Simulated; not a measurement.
**MnIr: equation of state with HSE06**

Crystal: MnIr.

```
Ir Mn
1.0
     2.72590    0.00000    0.00000
     0.00000    2.72590    0.00000
     0.00000    0.00000    3.64300
Ir Mn
1 1
Direct
  0.00000 0.00000 0.00000
  0.50000 0.50000 0.50000
```

```
Program             : unnamed code
Task                : equation of state
Functional          : HSE06
Potentials or basis : built-in PAW
Cutoff              : 420 eV
Density cutoff      : 1680 eV
k mesh              : 6 × 6 × 4
Occupations         : fermi-dirac, width 0.05 eV
Spin                : collinear spin, ferromagnetic start
Starting moments    : [0.6, 4.0] μB
```

```json
{
 "Equilibrium volume": "14.47 Å³/atom (rough: see the caveat)",
 "Bulk modulus at fixed shape and positions": "193 GPa (rough)"
}
```

Energy against volume, from the lowest point:
```tsv
volume (Å³/atom)	energy (meV/atom)
12.723	161.21
12.993	110.47
13.264	70.85
13.535	40.84
13.805	19.53
14.076	6.13
14.347	0.00
```

All runs of the series together: 5.7 min on 2 threads of AMD EPYC 7R13 Processor (Zen 3), with other jobs on the host.

Caveat: the k mesh is coarse (spacing up to 0.43 Å⁻¹), so the values aren't converged, least of all with exact exchange; the magnetic or orbital state may not be the lowest; the minimum lies near or beyond the end of the volumes run; the cell was scaled at fixed shape and fractional positions, which overstates the stiffness of a crystal with free parameters, most of all of layers and chains; the PAW data sets were made with another functional, which shifts forces and pressure a little. Spin-orbit coupling is left out, which matters for the levels of Ir.
